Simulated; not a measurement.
# Varying the input for FeAgO$_{2}$

All trials start from this input:

```yaml
crystal:
  lattice:
    - [1.5195504753, 0.877312876, 6.19667]
    - [-1.5195504753, 0.877312876, 6.19667]
    - [0.0, -1.7546257519, 6.19667]
  atoms:
    - { symbol: Fe, position: [0.5, 0.5, 0.5], spin: 4.0 }
    - { symbol: Ag, position: [0.0, 0.0, 0.0] }
    - { symbol: O, position: [0.1112, 0.1112, 0.1112] }
    - { symbol: O, position: [0.8888, 0.8888, 0.8888] }
basis:
  ecutwfc: 420
kpoints:
  mp_grid: { grid: [6, 6, 6] }
hamiltonian:
  xc: pbe
scf:
  occupations: { method: gaussian, width: 0.1 }
  lower_state_search: "off"
output:
  forces: true
  stress: true
  eigenvalues: true
  populations: true
magnetization:
  spin_polarized: true
```

Command:

```bash
dft run input.yaml --threads 1 --pin off --max-ram 1331MiB --backend cpu --events-out ev --progress --plain --runs-dir out
```

The run converges in 15 SCF iterations on 32 irreducible k-points: pressure 3.24 GPa, largest force 0.034 eV/Å, no gap, cell moment 4.57 μB.

These settings were drawn at random to show what each does; none of the numbers is a converged property of the crystal. Each trial's input is given as a difference from the reference's; energies are extrapolated to zero smearing where there is one, and pressure is positive in compression.

Trial 1:

```diff
 crystal:
   atoms:
-    - { symbol: Fe, position: [0.5, 0.5, 0.5], spin: 4.0 }
+    - { symbol: Fe, position: [0.5, 0.5, 0.5], spin: 3.96 }
-    - { symbol: O, position: [0.1112, 0.1112, 0.1112] }
-    - { symbol: O, position: [0.8888, 0.8888, 0.8888] }
+    - { symbol: O, position: [0.1112, 0.1112, 0.1112], spin: 0.29 }
+    - { symbol: O, position: [0.8888, 0.8888, 0.8888], spin: 0.29 }
 basis:
-  ecutwfc: 420
+  ecutwfc: 340
```

The run converges in 17 SCF iterations on 32 irreducible k-points: energy 78.2 meV per atom above the reference, pressure 3.70 GPa, largest force 0.019 eV/Å, no gap, cell moment 4.59 μB. It warns that the cutoff lies under the recommended one, 420 eV for these potentials.

Trial 2:

```diff
 crystal:
   atoms:
-    - { symbol: Fe, position: [0.5, 0.5, 0.5], spin: 4.0 }
+    - { symbol: Fe, position: [0.5, 0.5, 0.5], spin: 3.96 }
-    - { symbol: O, position: [0.1112, 0.1112, 0.1112] }
-    - { symbol: O, position: [0.8888, 0.8888, 0.8888] }
+    - { symbol: O, position: [0.1112, 0.1112, 0.1112], spin: 0.29 }
+    - { symbol: O, position: [0.8888, 0.8888, 0.8888], spin: 0.29 }
 basis:
-  ecutwfc: 420
+  ecutwfc: "31 Ry"
 kpoints:
-  mp_grid: { grid: [6, 6, 6] }
+  mp_grid: { grid: [3, 3, 3] }
+  band_path: { path: [[0, 0, 0], [0.5, 0, 0], [0.5, 0.5, 0.5]], npoints: 8 }
 hamiltonian:
-  xc: pbe
+  xc: lda
 scf:
+  n_extra_bands: 3
+  mixing: { preconditioner: ldos }
+  max_iter: 68
```

The run converges in 15 SCF iterations on 6 irreducible k-points: pressure -19.07 GPa, largest force 0.926 eV/Å, no gap, cell moment 2.86 μB. It warns that the bands leave little room for a larger moment.

Trial 3:

```diff
 crystal:
   atoms:
-    - { symbol: Fe, position: [0.5, 0.5, 0.5], spin: 4.0 }
+    - { symbol: Fe, position: [0.5, 0.5, 0.5], spin: 3.96 }
-    - { symbol: O, position: [0.1112, 0.1112, 0.1112] }
-    - { symbol: O, position: [0.8888, 0.8888, 0.8888] }
+    - { symbol: O, position: [0.1112, 0.1112, 0.1112], spin: 0.29 }
+    - { symbol: O, position: [0.8888, 0.8888, 0.8888], spin: 0.29 }
 basis:
-  ecutwfc: 420
+  ecutwfc: "11 Ha"
 kpoints:
-  mp_grid: { grid: [6, 6, 6] }
+  mp_grid: { grid: [3, 3, 3] }
 hamiltonian:
+  pseudopotentials: { kind: nc }
 scf:
-  occupations: { method: gaussian, width: 0.1 }
+  occupations: { method: cold, width: 0.052 }
+  max_iter: 300
```

The run converges in 32 SCF iterations on 6 irreducible k-points: pressure 14.28 GPa (unreliable at so low a cutoff), largest force 0.959 eV/Å (unreliable too), no gap, cell moment 2.48 μB. It warns that the cutoff lies under the recommended one, 1240 eV for these potentials; that the state wasn't tested for a lower one.

Wall time of the runs with 4 atoms in the input: LDA single point, 5.8 s; PBE single point (3 runs), 3.9 to 16 s each. They ran on one thread (processor not recorded). The times give a sense of scale, and aren't a controlled comparison. The program was a development build.
